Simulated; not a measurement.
# SiC: a jump of Li

All numbers below come from DFT PBE, scalar-relativistic, plane waves, PAW. (420 eV cutoff, 2×2×2 k-mesh, shifted by half a step, Gaussian smearing of 0.02 eV, no spin polarisation)

Host crystal, relaxed:

```cif
data_structure
_symmetry_space_group_name_H-M 'P 1'
_symmetry_Int_Tables_number 1
_cell_length_a 3.0969
_cell_length_b 3.0969
_cell_length_c 3.0969
_cell_angle_alpha 60.000
_cell_angle_beta 60.000
_cell_angle_gamma 60.000
_cell_volume 21.00
loop_
_atom_site_label
_atom_site_type_symbol
_atom_site_fract_x
_atom_site_fract_y
_atom_site_fract_z
_atom_site_occupancy
Si1 Si 0.25000 0.25000 0.25000 1
C1 C 0.00000 0.00000 0.00000 1
```

In a supercell of 32 host sites with charge +1, interstitial Li hops to an equivalent place, moving 3.10 Å between the relaxed ends. Climbing-image nudged elastic band at fixed cell with images 0 (start) to 6 (end), the path measured over all atoms, converged to 0.05 eV/Å; the order of the saddle wasn't checked, and the small cell leaves errors of about a tenth of an eV.

Supercell rows in host cell vectors: 1 1 -3; -3 1 1; 1 1 1. Li was set at (0.500, 0.500, 0.500) of the host cell.

At the relaxed start Li has 3 Si at 2.04 Å, 1 Si at 2.05 Å, 6 C at 2.17 Å.

Q: How high is the barrier, and where does the atom pass?

A: 0.58 eV at image 5, where Li has 3 C at 1.87 Å, 3 Si at 1.99 Å. An image lies below the start, so the start isn't the lowest place along this path.

Cost: 1 run of about 17 core-minutes, on Arm Neoverse V1 (shared hosts).